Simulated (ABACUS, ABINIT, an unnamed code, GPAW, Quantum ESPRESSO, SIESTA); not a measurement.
ZrSeS: 6 runs at one level of theory

```
CELL_PARAMETERS angstrom
3.75002 0.00000 0.00000
-1.87501 3.24762 0.00000
0.00000 0.00000 6.23482
ATOMIC_POSITIONS crystal
Zr 0.99001 0.97891 0.01503
Se 0.66344 0.33596 0.75687
S 0.34047 0.66314 0.23098
```

The cell comes from a database or a generator and needn't be the stable form of this composition.

Atoms were shifted at random by some hundredths of an Å from the given cell, which wasn't relaxed again for these runs.

Alike in all runs: task single point; functional PBEsol; k mesh 8 × 8 × 5; occupations fermi-dirac, width 0.05 eV; no spin polarisation; no spin-orbit coupling. Pressure is positive in compression and, in plane waves, holds the error of the finite cutoff.

```csv
program and potentials,plane-wave cutoff (eV),notes,pressure (GPa),largest force (eV/Å),energy over the undisturbed cell (meV/atom)
"SIESTA, files PseudoDojo sr-pbesol-0.4.1-standard, DZP (energy shift 0.003 Ry; two zetas on semicore shells)",-,atomic basis; 11.33 valence electrons an atom on average,-0.15,0.499,6.95
"unnamed code, all-electron LAPW, scalar-relativistic",-,-,-1.32,0.277,-
"ABACUS, PseudoDojo NC SR 0.4.1 PBEsol standard, plane waves",1184,11.33 valence electrons an atom on average,-1.31,0.284,3.54
"GPAW, PAW data sets generated for this functional",600,8 valence electrons an atom on average,-1.57,0.265,3.12
"ABINIT, PseudoDojo NC SR PBEsol v0.4.1 standard",1170,11.33 valence electrons an atom on average,-1.31,0.281,-
"Quantum ESPRESSO, GBRV 1.5 PBEsol",612,8 valence electrons an atom on average,-1.39,0.272,3.36
```

Force on atom 2 (Se), eV/Å:

| program and potentials | x | y | z |
| --- | --- | --- | --- |
| SIESTA, files PseudoDojo sr-pbesol-0.4.1-standard, DZP (energy shift 0.003 Ry; two zetas on semicore shells) | 0.137 | -0.146 | -0.457 |
| unnamed code, all-electron LAPW, scalar-relativistic | 0.132 | -0.136 | -0.062 |
| ABACUS, PseudoDojo NC SR 0.4.1 PBEsol standard, plane waves | 0.133 | -0.137 | -0.074 |
| GPAW, PAW data sets generated for this functional | 0.133 | -0.134 | -0.043 |
| ABINIT, PseudoDojo NC SR PBEsol v0.4.1 standard | 0.132 | -0.136 | -0.064 |
| Quantum ESPRESSO, GBRV 1.5 PBEsol | 0.132 | -0.135 | -0.062 |

The pressure spans -1.57 (GPAW, PAW data sets generated for this functional) to -0.15 GPa (SIESTA, files PseudoDojo sr-pbesol-0.4.1-standard, DZP (energy shift 0.003 Ry; two zetas on semicore shells)), with all-electron results at -1.32. Rows in atomic bases carry the error of their basis and grid, which can be large.

The functional is the same throughout but for its coding, so the spread measures potentials, basis and numerics; runs on potential files found faulty are left out.

Wall times with 3 atoms in the input: PBEsol single point in the unnamed code, 83 s on 2 threads, on Arm Neoverse V2 or Intel Xeon 6975P-C (Granite Rapids). Time covers all that its run computed. The hosts were shared with other jobs. The unnamed code was a development build. Quantum ESPRESSO was version 7.5.
